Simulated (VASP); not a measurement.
GaAs in VASP: convergence with empty bands

Input of the first run (empty bands 1); the others differ in this setting and in those tied to it:

The input INCAR:

```
PREC = Accurate ; ENCUT = 900
EDIFF = 1E-6 ; ISMEAR = 0
SIGMA = 0.02 ; LREAL = False
LASPH = True ; NELM = 100
ALGO = Normal ; ISIF = 2
LWAVE = False ; LCHARG = False
GGA = PS ; NBANDS = 10
```

Contents of KPOINTS:

```
Automatic mesh
0
Gamma
  6 6 6
```

The input POSCAR:

```
GaAs
1.0
    0.0000000000      2.8268500000      2.8268500000
    2.8268500000      0.0000000000      2.8268500000
    2.8268500000      2.8268500000      0.0000000000
As Ga
1 1
Direct
    0.7450170000      0.7508990000      0.7511000000
    0.0008110000     -0.0020210000     -0.0028530000
```

Potentials or basis: VASP PAW PBE potentials, release 64 (As, Ga_h).

Run with:

```console
$ cat potpaw_PBE.64/As/POTCAR potpaw_PBE.64/Ga_h/POTCAR > POTCAR
$ mpirun -np 1 vasp_std > vasp.out
```

The cell isn't the ideal one: atoms moved at random, drawn with an rms of 0.02 Å.

Hardware: 1 thread of AMD EPYC 9R14 (Zen 4) (shared host).

| empty bands | energy less the tightest run, at zero smearing (meV/atom) | SCF cycles | CPU time (s) | peak memory (GiB) |
| --- | --- | --- | --- | --- |
| 1 | 0.00 | 12 | 59 | 0.32 |
| 2 | 0.00 | 12 | 64 | 0.32 |
| 3 | 0.00 | 12 | 71 | 0.32 |
| 4 | 0.00 | 12 | 78 | 0.33 |
| 6 | 0.00 | 12 | 89 | 0.34 |
| 10 | 0.00 | 12 | 110 | 0.35 |
| 16 | 0.00 | 12 | 150 | 0.39 |

Against the tightest run, the energy stays within 1 meV/atom from 1 on. The tightest run that finished is the yardstick and may itself not be fully converged.
